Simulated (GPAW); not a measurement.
Crystal: GaAs.

```
CELL_PARAMETERS angstrom
2.67506 0.00000 0.00000
0.00000 5.26948 0.00000
0.00000 0.00000 2.82210
ATOMIC_POSITIONS crystal
As 0.00000 0.00000 0.00061
Ga 0.00000 0.50000 0.64939
```

Measurements of this composition are mostly on another form, of space group No. 216.

| Quantity | Value |
| --- | --- |
| Program | GPAW 26.7.0 |
| Task | relaxation of cell and atoms |
| Functional | BLYP |
| Potentials or basis | PAW data sets generated in the run's folder for this functional |
| Cutoff | 600 eV |
| Basis | pw |
| k mesh | 10 × 5 × 9 |
| Occupations | gaussian, width 0.01 eV |
| Spin | no spin polarisation |

At the start: pressure 5.9 GPa; volume 19.89 Å³/atom.

Question: How do energy, volume and symmetry change on relaxing?

Answer: Over 17 steps the energy falls by 72.4 meV/atom and the volume is 22.34 Å³/atom (+12.3 %); space group Pmmm (No. 47, to 0.05 Å).

Step by step:
| step | energy change (eV) | largest force (eV/Å) | pressure (GPa) | volume (Å³) |
| --- | --- | --- | --- | --- |
| 1 | 0.0000 | 0.0856 | 5.86 | 39.78 |
| 2 | -0.0213 | 0.0910 | 4.76 | 40.41 |
| 3 | -0.0727 | 0.1110 | 0.44 | 43.57 |
| 4 | -0.0741 | 0.1126 | -0.05 | 44.04 |
| 5 | -0.0748 | 0.1125 | -0.25 | 44.25 |
| 6 | -0.0768 | 0.1099 | -0.55 | 44.60 |
| 7 | -0.0800 | 0.1007 | -0.78 | 44.94 |
| 8 | -0.0846 | 0.0800 | -0.73 | 45.07 |
| 9 | -0.0926 | 0.1404 | -0.35 | 44.82 |
| 10 | -0.1091 | 0.1038 | 0.05 | 44.51 |
| 11 | -0.1208 | 0.0387 | 0.49 | 44.26 |
| 12 | -0.1244 | 0.0271 | 0.34 | 44.36 |
| 13 | -0.1361 | 0.0188 | 0.22 | 44.54 |
| 14 | -0.1312 | 0.0676 | -0.18 | 44.84 |
| 15 | -0.1442 | 0.0027 | 0.00 | 44.69 |
| 16 | -0.1447 | 0.0018 | -0.03 | 44.70 |
| 17 | -0.1448 | 0.0022 | -0.02 | 44.68 |

Final structure:
```
As Ga
1.0
     2.77972    0.00000    0.00000
     0.00000    5.67359    0.00000
     0.00000    0.00000    2.83301
As Ga
1 1
Direct
  0.00000 0.00000 0.82293
  0.00000 0.50000 0.82707
```

Caveat: the real-space grid changes only in steps as the cell moves.

Time and hardware: the BLYP cell relaxation behind this (2 atoms in its input) took 5.5 min on one thread of Arm Neoverse V1. The host was shared with other jobs, which can slow a run.
